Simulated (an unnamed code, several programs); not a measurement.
An 8-atom cell of InF₃ started from a crystallographic database, relaxed with PBE in the unnamed code (plane waves, PAW): the symmetry is R-3c (No. 167, trigonal); a = 5.576 Å, c = 14.593 Å in the conventional setting, 16.37 Å³ an atom. Around In lie 6 F at 2.10 Å; around F lie 2 In at 2.10 Å. The cell was then scaled with its shape and fractional coordinates held, which makes it stiffer than a relaxed compression. No spin polarisation and no zero-point or thermal motion.

```
V (Å³/atom)  E (meV/atom)
     15.392         19.21
     16.375          0.00
     16.866          3.92
     17.357         15.04
```

**Question.** Pass a cubic E = c₀ + c₁u + c₂u² + c₃u³, with u = V − 16.497 Å³, through these points.

**Answer.** c₀ = 0.23, c₁ = +3.977, c₂ = 17.041, c₃ = -1.9041 (meV and Å³).

**Question.** Where is the minimum, and what bulk modulus follows?

**Answer.** dE/du = 0 at u = -0.114, so V₀ = 16.38 Å³. B = V₀ d²E/dV² = 16.38 × (2c₂ + 6c₃u) = 16.38 × 35.389 = 580 meV/Å³, and 1 meV/Å³ is 0.16022 GPa: 93 GPa. A third-order Birch-Murnaghan fit to all five points gives 16.38 Å³ and 92 GPa.

**Question.** Predict the energy and the pressure at the withheld volume, 15.884 Å³.

**Answer.** With u = -0.613: E ≈ 4.63 meV and P = −dE/dV ≈ +3.05 GPa. The run gives 4.55 meV and, from its stress, +3.04 GPa.

Cost: 5 of the runs behind this (PBE single point; inputs of 8 atoms) took 7.9 to 8.7 s of wall time each (median 8.4 s), on 2 threads of Arm Neoverse N1. Launch command: `dft run input.yaml --threads 2 --pin off --max-ram 3686MiB --backend cpu --events-out ev --progress --plain --runs-dir out`. The hosts were shared, so the times are rough. The unnamed code was a development build.
